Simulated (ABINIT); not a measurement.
The system is BiBrO.

```
CELL_PARAMETERS angstrom
3.91600 0.00000 0.00000
0.00000 3.91600 0.00000
0.00000 0.00000 8.07700
ATOMIC_POSITIONS crystal
Bi 0.50000 0.00000 0.84600
Bi 0.00000 0.50000 0.15400
Br 0.50000 0.00000 0.34700
Br 0.00000 0.50000 0.65300
O 0.50000 0.50000 0.00000
O 0.00000 0.00000 0.00000
```

```yaml
Program: ABINIT 10.8.3 (patched build)
Task: relaxation of cell and atoms
Functional: LDA
Potentials_or_basis: JTH PAW LDA v2.0
Cutoff: 816 eV
k_mesh: 5 × 5 × 3
Occupations: fermi-dirac, width 0.05 eV
Spin: no spin polarisation
```

At the start: pressure -2.7 GPa; volume 20.64 Å³/atom.

Where does the relaxation end?

Over 14 steps the energy falls by 6.5 meV/atom and the volume is 19.77 Å³/atom (-4.2 %); space group P4/nmm (No. 129, to 0.05 Å).

The path:
```
step  energy change (eV)  largest force (eV/Å)  pressure (GPa)  volume (Å³)
   1              0.0000                0.1958           -2.74       123.86
   2             -0.0162                0.1617           -1.96       122.83
   3             -0.0337                0.2375            0.05       120.25
   4             -0.0347                0.1980            0.05       120.17
   5             -0.0372                0.0073           -0.02       119.85
   6             -0.0373                0.0090           -0.03       119.84
   7             -0.0381                0.0409           -0.01       119.45
   8             -0.0381                0.0369           -0.03       119.46
   9             -0.0383                0.0271           -0.04       119.45
  10             -0.0385                0.0402           -0.05       119.36
  11             -0.0387                0.0431           -0.04       119.09
  12             -0.0389                0.0255           -0.02       118.78
  13             -0.0390                0.0058            0.00       118.60
  14             -0.0390                0.0006            0.00       118.61
```

Final structure:
```yaml
crystal:
  lattice:
    - [3.87961, 0.00000, 0.00000]
    - [0.00000, 3.87961, 0.00000]
    - [0.00000, 0.00000, 7.88047]
  atoms:
    - { symbol: Bi, position: [0.50000, 0.00000, 0.84244] }
    - { symbol: Bi, position: [0.00000, 0.50000, 0.15756] }
    - { symbol: Br, position: [0.50000, 0.00000, 0.34843] }
    - { symbol: Br, position: [0.00000, 0.50000, 0.65157] }
    - { symbol: O, position: [0.50000, 0.50000, 0.00000] }
    - { symbol: O, position: [0.00000, 0.00000, 0.00000] }
```

A run of the LDA cell relaxation behind this (6 atoms in its input) took 8.5 min on 4 MPI ranks of Arm Neoverse V2. The command was `mpirun --bind-to none -np 4 abinit run.abi > log 2>&1`. The host was shared, so the time is rough.
